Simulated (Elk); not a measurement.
# Ca (Fm-3m) in Elk: a series of runs

One crystal, Ca, is run at these levels: PBEsol; tasks: band structure, equation of state.

All numbers are computed with Elk 11.2.3 (patched build); they aren't measurements. Logs are shortened: lines on timing, memory, paths and dates and some standing lists are left out, and cuts for length are marked.

## 1. Starting point

Symmetry: Fm-3m, No. 225, cubic system. Conventional cell: a = 5.588 Å, b = 5.588 Å, c = 5.588 Å, α = 90.00°, β = 90.00°, γ = 90.00°. Ca (site symmetry m-3m) is surrounded by 12 Ca at 3.95 Å.

## 2. Band structure, PBEsol

File elk.in:

```
tasks
  0
  21

xctype
  22

rgkmax
  8.0

gmaxvr
  14.0

lmaxapw
  9

lmaxo
  8

nrmtscf
  1.5

nempty
  8

epspot
  1e-06

epsengy
  1e-05

maxscl
  120

stype
  3

swidth
  0.001837466

tforce
  .true.

plot1d
  10 80
  0.0 0.0 0.0
  0.5 0.0 0.5
  0.5 0.25 0.75
  0.375 0.375 0.75
  0.0 0.0 0.0
  0.5 0.5 0.5
  0.625 0.25 0.625
  0.5 0.25 0.75
  0.5 0.5 0.5
  0.375 0.375 0.75

sppath
  './'

avec
  0.00000000000 5.28027273743 5.28027273743
  5.28027273743 0.00000000000 5.28027273743
  5.28027273743 5.28027273743 0.00000000000

atoms
  1
  'Ca.in'
  1
  0.0000000000 0.0000000000 0.0000000000   0.000 0.000 0.000

ngridk
  8 8 8
```

File Ca.in:

```
 'Ca'                                       : spsymb
 'calcium'                                  : spname
  -20.0000                                  : spzn
   73057.72475                              : spmass
  0.447214E-06    2.4000    50.3684    500    : rminsp, rmt, rmaxsp, nrmt
   8                                        : nstsp
   1   0   1   2.00000  T                   : nsp, lsp, ksp, occsp, spcore
   2   0   1   2.00000  T
   2   1   1   2.00000  T
   2   1   2   4.00000  T
   3   0   1   2.00000  F
   3   1   1   2.00000  F
   3   1   2   4.00000  F
   4   0   1   2.00000  F
   1                                        : apword
    0.1500   0  F                           : apwe0, apwdm, apwve
   0                                        : nlx
  5    : nlorb
   0   2                                    : lorbl, lorbord
    0.1500   0  F                           : lorbe0, lorbdm, lorbve
    0.1500   1  F
   1   2                                    : lorbl, lorbord
    0.1500   0  F                           : lorbe0, lorbdm, lorbve
    0.1500   1  F
   0   2                                    : lorbl, lorbord
    0.1500   0  F                           : lorbe0, lorbdm, lorbve
   -1.7208   0  T
   1   2                                    : lorbl, lorbord
    0.1500   0  F                           : lorbe0, lorbdm, lorbve
   -1.0235   0  T
   2   2
    0.3000   0  F
    0.3000   1  F
```

Potentials or basis: APW+lo.

On the command line:

```
OMP_NUM_THREADS=2 elk
```

INFO.OUT:

```text
┌─────────────────────────┐
│ Elk code version 11.2.3 │
└─────────────────────────┘

All units are atomic (Hartree, Bohr, etc.)

┌─────────────────────────────────────────────────┐
│ Ground-state run starting from atomic densities │
└─────────────────────────────────────────────────┘

Lattice vectors :
   0.000000000       5.280272737       5.280272737
   5.280272737       0.000000000       5.280272737
   5.280272737       5.280272737       0.000000000

Reciprocal lattice vectors :
 -0.5949678757      0.5949678757      0.5949678757
  0.5949678757     -0.5949678757      0.5949678757
  0.5949678757      0.5949678757     -0.5949678757

Unit cell volume      :    294.4415273
Brillouin zone volume :   0.8424430336

Muffin-tin inner radius fraction :   0.1000000000E-01

Nuclei treated as point charges

Species : 1 (Ca)
 parameters loaded from : Ca.in
 name : calcium
 nuclear charge    :   -20.00000000
 electronic charge :    20.00000000
 atomic mass :    73057.72475
 muffin-tin radius :    2.400000000
 number of radial points in muffin-tin :    749
 inner part over the whole radius :   0.9921632833E-02
 number on inner part of muffin-tin    :    532
 approximate nuclear radius :   0.6614485811E-04
 number of mesh points to nuclear radius :    255
 atomic positions (lattice), magnetic fields (Cartesian) :
  1 :   0.00000000  0.00000000  0.00000000    0.00000000  0.00000000  0.00000000

Total number of atoms per unit cell :    1
Total muffin-tin volume :    57.90583579
 ratio of muffin-tin to unit cell volume :   0.1966632775

Spin treatment :
 spin-unpolarised

Number of Bravais lattice symmetries :   48
Number of crystal symmetries         :   48
Crystal has inversion symmetry
Real symmetric eigensolver will be used

k-point grid :      8     8     8
k-point offset :    0.000000000       0.000000000       0.000000000
k-point set is reduced with full crystal symmetry group
Total number of k-points :       29

Muffin-tin radius times maximum |G+k| :    8.000000000
 using average radius
Maximum |G+k| for APW functions       :    3.333333333
Maximum (1/2)|G+k|²                   :    5.555555556
Maximum |G| for potential and density :    14.00000000
Constant for pseudocharge density :    8
 order of it for each species :   15
 order of it for pair densities of each species (exact exchange by exxq0 0: 17) :   13
Radial integration step length :    1

G-vector grid sizes :     35    35    35
Number of G-vectors :    13635

Maximum angular momentum used for
 APW functions            :    9
 outer part of muffin-tin :    8
 inner part of muffin-tin :    2

Total nuclear charge    :   -20.00000000
Total core charge       :    10.00000000
Total valence charge    :    10.00000000
Total excess charge     :    0.000000000
Total electronic charge :    20.00000000

Effective Wigner radius, rₛ :    1.520408022

Number of empty states         :      8
Total number of valence states :     14
Total number of core states    :     10

Third-order local-orbitals added for an l without core states : T
Total number of local-orbitals :     18

Exchange-correlation functional :     22     0     0
 PBEsol, Phys. Rev. Lett. 100, 136406 (2008)
 gradient requirement :    1
 generalised gradient approximation (GGA)

Smearing type :    3
[... 16 lines left out ...]

Energies :
 Fermi                       :     0.64033180643841E-01
 sum of occupied eigenvalues :     -399.11004489167
 electron kinetic            :      684.74199284369
 core electron kinetic       :      639.92987825264
 Coulomb                     :     -1329.1226957733
 Coulomb potential           :     -1036.8067915235
 nuclear-nuclear             :     -86.830023789342
 electron-nuclear            :     -1449.2605596381
 Madelung                    :     -810.71930001159
 xc potential                :     -47.045246211907
 exchange                    :     -34.317876037013
 correlation                 :    -0.93753597135041
 electron entropic           :    -0.43279807880030E-03
 total energy                :     -679.63654773607

Density of states at Fermi energy :    40.30836160
 (states/Hartree/unit cell)

Estimated indirect band gap :   0.3592006264E-02
 from k-point 24 to k-point 9
Estimated direct band gap   :   0.1962962399E-01
 at k-point 26

Charges :
 core                        :    10.00000000
 valence                     :    10.00000000
 interstitial                :    1.912501050
 muffin-tins (core leakage)
  species : 1 (Ca)
   atom 1                    :    18.08749895     ( -0.7292352375E-06)
 total in muffin-tins        :    18.08749895
 total calculated charge     :    19.99999987
 total charge                :    20.00000000
 error                       :   0.1272846930E-06

┌─────────────────┐
│ Loop number : 2 │
└─────────────────┘

Energies :
 Fermi                       :     0.64396605579755E-01
 sum of occupied eigenvalues :     -399.10079197181
 electron kinetic            :      684.34949343272
 core electron kinetic       :      639.69653052505
 Coulomb                     :     -1329.1201050343
 Coulomb potential           :     -1036.8065308227
 nuclear-nuclear             :     -86.830023789342
 electron-nuclear            :     -1449.2555928200
 Madelung                    :     -810.71683962297
 xc potential                :     -46.643754581849
 exchange                    :     -34.317704246533
 correlation                 :    -0.93753383429302
 electron entropic           :    -0.43286455052953E-03
 total energy                :     -680.02628254697

Density of states at Fermi energy :    40.31576554
 (states/Hartree/unit cell)

Estimated indirect band gap :   0.3593050055E-02
 from k-point 24 to k-point 9
Estimated direct band gap   :   0.1963311640E-01
 at k-point 26

Charges :
 core                        :    10.00000000
 valence                     :    10.00000000
 interstitial                :    1.912582219
 muffin-tins (core leakage)
  species : 1 (Ca)
   atom 1                    :    18.08741778     ( -0.7292334576E-06)
 total in muffin-tins        :    18.08741778
 total calculated charge     :    19.99999987
 total charge                :    20.00000000
 error                       :   0.1298639916E-06

RMS change in Kohn-Sham potential (target) :   0.2483641280     (  0.1000000000E-05)
Absolute change in total energy (target)   :   0.3897348109     (  0.1000000000E-04)

[... 10 loops left out; their totals and residuals stand in TOTENERGY.OUT and RMSDVS.OUT ...]

┌──────────────────┐
│ Loop number : 13 │
└──────────────────┘

Energies :
 Fermi                       :     0.10518346754987
 sum of occupied eigenvalues :     -398.20058326624
 electron kinetic            :      684.64875746411
 core electron kinetic       :      639.89870470788
 Coulomb                     :     -1328.9526104891
 Coulomb potential           :     -1036.7818877360
 nuclear-nuclear             :     -86.830023789342
 electron-nuclear            :     -1448.9405453383
 Madelung                    :     -810.56166662106
 xc potential                :     -46.067452994330
 exchange                    :     -34.307371685326
 correlation                 :    -0.93742042727010
 electron entropic           :    -0.43970493639260E-03
 total energy                :     -679.54908484250

Density of states at Fermi energy :    41.06462247
 (states/Hartree/unit cell)

Estimated indirect band gap :   0.3683721199E-02
 from k-point 24 to k-point 9
Estimated direct band gap   :   0.1972789854E-01
 at k-point 26

Charges :
 core                        :    10.00000000
 valence                     :    10.00000000
 interstitial                :    1.916286999
 muffin-tins (core leakage)
  species : 1 (Ca)
   atom 1                    :    18.08371300     ( -0.7292462190E-06)
 total in muffin-tins        :    18.08371300
 total calculated charge     :    19.99999953
 total charge                :    20.00000000
 error                       :   0.4660883342E-06

RMS change in Kohn-Sham potential (target) :   0.4641411263E-08 (  0.1000000000E-05)
Absolute change in total energy (target)   :   0.6994261753E-05 (  0.1000000000E-04)

Convergence targets achieved

┌──────────────────┐
│ Loop number : 14 │
└──────────────────┘

Energies :
 Fermi                       :     0.10518346912158
 sum of occupied eigenvalues :     -398.20058328280
 electron kinetic            :      684.64875747756
 core electron kinetic       :      639.89870471178
 Coulomb                     :     -1328.9526105051
 Coulomb potential           :     -1036.7818877535
 nuclear-nuclear             :     -86.830023789342
 electron-nuclear            :     -1448.9405453502
 Madelung                    :     -810.56166662835
 xc potential                :     -46.067453006824
 exchange                    :     -34.307371685500
 correlation                 :    -0.93742042724942
 electron entropic           :    -0.43970494031631E-03
 total energy                :     -679.54908484525

Density of states at Fermi energy :    41.06462290
 (states/Hartree/unit cell)

Estimated indirect band gap :   0.3683721276E-02
 from k-point 24 to k-point 9
Estimated direct band gap   :   0.1972789869E-01
 at k-point 26

Charges :
 core                        :    10.00000000
 valence                     :    10.00000000
 interstitial                :    1.916287001
 muffin-tins (core leakage)
  species : 1 (Ca)
   atom 1                    :    18.08371300     ( -0.7292461710E-06)
 total in muffin-tins        :    18.08371300
 total calculated charge     :    19.99999953
 total charge                :    20.00000000
 error                       :   0.4660890731E-06

┌──────────────────────────────┐
│ Self-consistent loop stopped │
└──────────────────────────────┘

Wrote STATE.OUT

Warning : forces can be off the total's slope at a low rgkmax or by a GGA

Forces :
 species :    1 (Ca)
  atom :    1
   Hellmann-Feynman          :     0.00000000   -0.00000000    0.00000000
   IBS                       :    -0.00000000    0.00000000    0.00000000
   total force               :     0.00000000    0.00000000    0.00000000
   total magnitude           :     0.00000000
```

Wall time 5.6 s (2 threads of Arm Neoverse V1, shared host); peak memory 0.09 GiB.

What came out:

```yaml
Free_energy: -18491.4726 eV
Band_gap_along_the_path: none (metal or under the smearing width)
Density_of_states_at_the_Fermi_level: 1.51 states/eV per cell
```

Levels at the corners of the path, in eV from the Fermi level:
| point | band 3 | band 4 | band 5 | band 6 | band 7 | band 8 |
| --- | --- | --- | --- | --- | --- | --- |
| Γ | -22.88 | -22.88 | -3.93 | 2.32 | 2.32 | 2.32 |
| X | -22.92 | -22.92 | -0.38 | 0.63 | 0.94 | 4.01 |
| W | -22.96 | -22.92 | 0.26 | 0.71 | 0.71 | 2.50 |
| K | -22.95 | -22.91 | 0.09 | 0.44 | 0.83 | 3.22 |
| Γ | -22.88 | -22.88 | -3.93 | 2.32 | 2.32 | 2.32 |
| L | -22.89 | -22.89 | -0.95 | -0.14 | 2.22 | 2.22 |
| U | -22.95 | -22.91 | 0.09 | 0.44 | 0.83 | 3.22 |
| W | -22.96 | -22.92 | 0.26 | 0.71 | 0.71 | 2.50 |
| L | -22.89 | -22.89 | -0.95 | -0.14 | 2.22 | 2.22 |
| K | -22.95 | -22.91 | 0.09 | 0.44 | 0.83 | 3.22 |

## 3. Equation of state, PBEsol, 41.01 Å³/atom (volume scaled by 0.94)

File elk.in:

```
tasks
  0

xctype
  22

rgkmax
  10.0

gmaxvr
  20.0

lmaxapw
  10

lmaxo
  8

nrmtscf
  1.5

nxlo
  2

lorbcnd
  .true.

nempty
  8

epspot
  1e-06

epsengy
  1e-05

maxscl
  120

stype
  3

swidth
  0.001837466

tforce
  .true.

sppath
  './'

avec
  0.00000000000 5.17248182387 5.17248182387
  5.17248182387 0.00000000000 5.17248182387
  5.17248182387 5.17248182387 0.00000000000

atoms
  1
  'Ca.in'
  1
  0.0000000000 0.0000000000 0.0000000000   0.000 0.000 0.000

ngridk
  8 8 8
```

Ca.in is that of step 2.

Potentials or basis: APW+lo converged.

On the command line:

```
OMP_NUM_THREADS=2 elk
```

Wall time 16 s (2 threads of Arm Neoverse V1, shared host); peak memory 0.15 GiB.

It converged, with:

| Property | Result |
| --- | --- |
| Free energy | -18491.4994 eV |
| Band gap on the k mesh | none (metal or under the smearing width) |
| Density of states at the Fermi level | 1.42 states/eV per cell |

## 4. Equation of state, PBEsol, 41.89 Å³/atom (volume scaled by 0.96)

Changes to elk.in since step 3:

```diff
@@ -52,5 +52,5 @@
 avec
-  0.00000000000 5.17248182387 5.17248182387
-  5.17248182387 0.00000000000 5.17248182387
-  5.17248182387 5.17248182387 0.00000000000
+  0.00000000000 5.20890895225 5.20890895225
+  5.20890895225 0.00000000000 5.20890895225
+  5.20890895225 5.20890895225 0.00000000000
```

Ca.in is that of step 3.

On the command line:

```
OMP_NUM_THREADS=2 elk
```

Run time: 16 s. Hardware: 2 threads of Arm Neoverse V1, shared host; peak memory 0.15 GiB.

It converged, with:

- Free energy: -18491.4973 eV
- Band gap on the k mesh: none (metal or under the smearing width)
- Density of states at the Fermi level: 1.45 states/eV per cell

## 5. Equation of state, PBEsol, 42.76 Å³/atom (volume scaled by 0.98)

Changes to elk.in since step 4:

```diff
@@ -52,5 +52,5 @@
 avec
-  0.00000000000 5.20890895225 5.20890895225
-  5.20890895225 0.00000000000 5.20890895225
-  5.20890895225 5.20890895225 0.00000000000
+  0.00000000000 5.24483359755 5.24483359755
+  5.24483359755 0.00000000000 5.24483359755
+  5.24483359755 5.24483359755 0.00000000000
```

Ca.in is that of step 4.

On the command line:

```
OMP_NUM_THREADS=2 elk
```

Wall time 16 s (2 threads of Arm Neoverse V1, shared host); peak memory 0.15 GiB.

The run converged. Its results:

| Quantity | Value |
| --- | --- |
| Free energy | -18491.4934 eV |
| Band gap on the k mesh | none (metal or under the smearing width) |
| Density of states at the Fermi level | 1.48 states/eV per cell |

## 6. Equation of state, PBEsol, 43.63 Å³/atom

Changes to elk.in since step 5:

```diff
@@ -52,5 +52,5 @@
 avec
-  0.00000000000 5.24483359755 5.24483359755
-  5.24483359755 0.00000000000 5.24483359755
-  5.24483359755 5.24483359755 0.00000000000
+  0.00000000000 5.28027273743 5.28027273743
+  5.28027273743 0.00000000000 5.28027273743
+  5.28027273743 5.28027273743 0.00000000000
```

Ca.in is that of step 5.

Potentials or basis: APW+lo converged.

On the command line:

```
OMP_NUM_THREADS=2 elk
```

Wall time 16 s (2 threads of Arm Neoverse V1, shared host); peak memory 0.15 GiB.

The run converged. Its results:

```
Free energy                          : -18491.4878 eV
Band gap on the k mesh               : none (metal or under the smearing width)
Density of states at the Fermi level : 1.51 states/eV per cell
```

## 7. Equation of state, PBEsol, 44.50 Å³/atom (volume scaled by 1.02)

Changes to elk.in since step 6:

```diff
@@ -52,5 +52,5 @@
 avec
-  0.00000000000 5.28027273743 5.28027273743
-  5.28027273743 0.00000000000 5.28027273743
-  5.28027273743 5.28027273743 0.00000000000
+  0.00000000000 5.31524245026 5.31524245026
+  5.31524245026 0.00000000000 5.31524245026
+  5.31524245026 5.31524245026 0.00000000000
```

Ca.in is that of step 6.

On the command line:

```
OMP_NUM_THREADS=2 elk
```

It took 17 s on 2 threads of Arm Neoverse V1, shared host; peak memory 0.16 GiB.

The run converged. Its results:

| Property | Result |
| --- | --- |
| Free energy | -18491.4807 eV |
| Band gap on the k mesh | none (metal or under the smearing width) |
| Density of states at the Fermi level | 1.55 states/eV per cell |

## 8. Equation of state, PBEsol, 45.38 Å³/atom (volume scaled by 1.04)

Changes to elk.in since step 7:

```diff
@@ -52,5 +52,5 @@
 avec
-  0.00000000000 5.31524245026 5.31524245026
-  5.31524245026 0.00000000000 5.31524245026
-  5.31524245026 5.31524245026 0.00000000000
+  0.00000000000 5.34975797875 5.34975797875
+  5.34975797875 0.00000000000 5.34975797875
+  5.34975797875 5.34975797875 0.00000000000
```

Ca.in is that of step 7.

On the command line:

```
OMP_NUM_THREADS=2 elk
```

It took 17 s on 2 threads of Arm Neoverse V1, shared host; peak memory 0.16 GiB.

Results (log left out):

| Quantity | Value |
| --- | --- |
| Free energy | -18491.4722 eV |
| Band gap on the k mesh | none (metal or under the smearing width) |
| Density of states at the Fermi level | 1.58 states/eV per cell |

## 9. Equation of state, PBEsol, 46.25 Å³/atom (volume scaled by 1.06)

Changes to elk.in since step 8:

```diff
@@ -52,5 +52,5 @@
 avec
-  0.00000000000 5.34975797875 5.34975797875
-  5.34975797875 0.00000000000 5.34975797875
-  5.34975797875 5.34975797875 0.00000000000
+  0.00000000000 5.38383378895 5.38383378895
+  5.38383378895 0.00000000000 5.38383378895
+  5.38383378895 5.38383378895 0.00000000000
```

Ca.in is that of step 8.

Potentials or basis: APW+lo converged.

On the command line:

```
OMP_NUM_THREADS=2 elk
```

It took 18 s on 2 threads of Arm Neoverse V1, shared host; peak memory 0.16 GiB.

It converged, with:

| Property | Result |
| --- | --- |
| Free energy | -18491.4625 eV |
| Band gap on the k mesh | none (metal or under the smearing width) |
| Density of states at the Fermi level | 1.61 states/eV per cell |

## 10. Equation of state, PBEsol

Potentials or basis: APW+lo converged.

This step only gathers the single runs of the series.

Results:

| Property | Result |
| --- | --- |
| Equilibrium volume | 40.54 Å³/atom (rough: see the caveat) |
| Bulk modulus | 17.9 GPa (rough) |

Energy against volume, from the lowest point:
```tsv
volume (Å³/atom)	energy (meV/atom)
41.014	0.00
41.886	2.09
42.759	6.00
43.632	11.59
44.504	18.69
45.377	27.18
46.250	36.94
```

Caveat: the minimum lies near or beyond the end of the volumes run.
